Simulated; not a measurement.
Method: PBE, scalar-relativistic; no spin polarisation; PAW, 420 eV, Γ-centred 8×8×8 mesh, 0.05 eV Gaussian smearing. The datasets are the program's generated set soft_2.

A compound RbX2Se6 has these computed properties.

| Property | Result |
| --- | --- |
| Space group | Immm (No. 71) |
| Conventional cell | a = 4.253 Å, b = 5.616 Å, c = 22.991 Å, α = 90.00°, β = 90.00°, γ = 90.00° |
| Volume | 30.51 Å³/atom |
| Band gap | zero (metallic) |
| Density of states at the Fermi level | 0.09 states/(eV·atom) (so small a value isn't resolved on this mesh) |
| f electrons (orthogonalised atomic orbitals) | X 0.65 |
| Formation energy from the elements (0 K, uncorrected) | -1.47 eV/atom |

Sites: Rb on 2a, Se on 8l, Se on 4i, X on 4j.

Q: Which element is X?
A. Ra
B. Th
C. Pa
D. Ac

A: B. X is Th, so the compound is RbTh2Se6.

The chain of runs began from a structure of the Materials Project database, expanded in volume; all values here are this work's own. Such entries can be computed or ordered models and not known phases.

Spin–orbit coupling, which matters for such heavy elements, is left out. The cell is a metal with an odd number of electrons, and spin polarisation wasn't tried.

A run of the PBE single point behind this (9 atoms in its input) took 3.5 min (wall time) on 4 threads of Intel Xeon Platinum 8259CL (Skylake/Cascade Lake), with a peak memory of 4.1 GiB. The command was `dft run input.yaml --threads 4 --pin off --max-ram 6144MiB --backend cpu --events-out ev --progress --plain --runs-dir out`. The host was shared, and the program was a development build.
